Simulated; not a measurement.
Wanted: the native input for a run.

* Task: projected density of states
* Functional: PBE
* Dispersion: D4
* Potentials or basis: PseudoDojo standard (PBE files)
* Cutoff: 1306 eV
* Density cutoff: 5225 eV
* k mesh: 9 × 9 × 9
* Occupations: cold, width 0.15 eV
* Spin: collinear spin, ferromagnetic start
* Starting moments: [0.0, 2.0] μB
* Hubbard terms: Co d U = 8 eV
* Hubbard projectors: ortho-atomic
* Double counting: fll

GaCo:

```
Ga Co
1.0
     2.87800    0.00000    0.00000
     0.00000    2.87800    0.00000
     0.00000    0.00000    2.87800
Ga Co
1 1
Direct
  0.50000 0.50000 0.50000
  0.00000 0.00000 0.00000
```

These files were run (other wordings do the same):

input.yaml

```yaml
crystal:
  lattice:
    - [2.878, 0.0, 0.0]
    - [0.0, 2.878, 0.0]
    - [0.0, 0.0, 2.878]
  atoms:
    - { symbol: Ga, position: [0.5, 0.5, 0.5] }
    - { symbol: Co, position: [0.0, 0.0, 0.0], spin: 2.0 }
hamiltonian:
  xc: pbe
  pseudopotentials: { kind: nc, accuracy: standard }
  dispersion: d4
  hubbard:
    sites: [{ species: Co, l: d, u_eff: 8.0 }]
    projectors: ortho-atomic
    double_counting: fll
magnetization:
  spin_polarized: true
kpoints:
  mp_grid: { grid: [9, 9, 9] }
scf:
  occupations: { method: cold, width: 0.15 }
  n_extra_bands: 6
output:
  forces: true
  stress: true
  eigenvalues: true
  dos: { projected: true, de: 0.05, nscf_kmesh: { grid: [14, 14, 14] } }
```

Potentials or basis: PseudoDojo standard (PBE files).

Launch:

```sh
$ dft run input.yaml --threads 1 --pin off --max-ram 2560MiB --backend cpu --events-out ev --progress --plain --runs-dir out
```

It gave:

* Pressure: 33.0 GPa
* Band gap on the k mesh: none (metal or under the smearing width)
* Net moment: 1.95 μB per cell
* Absolute moment: 1.98 μB per cell
* Site moments: Ga -0.00; Co +1.87 μB
* Density of states at the Fermi level: 0.51 states/eV per cell

Caveat: the magnetic or orbital state may not be the lowest; the pressure on the cell as given is tens of GPa; pairwise dispersion overbinds metals, which lowers pressure and volume; the U is typed as a test and isn't derived for this compound.

Wall time 40 s on 1 thread of Arm Neoverse V1, with other jobs on the host, peak memory 0.62 GiB.
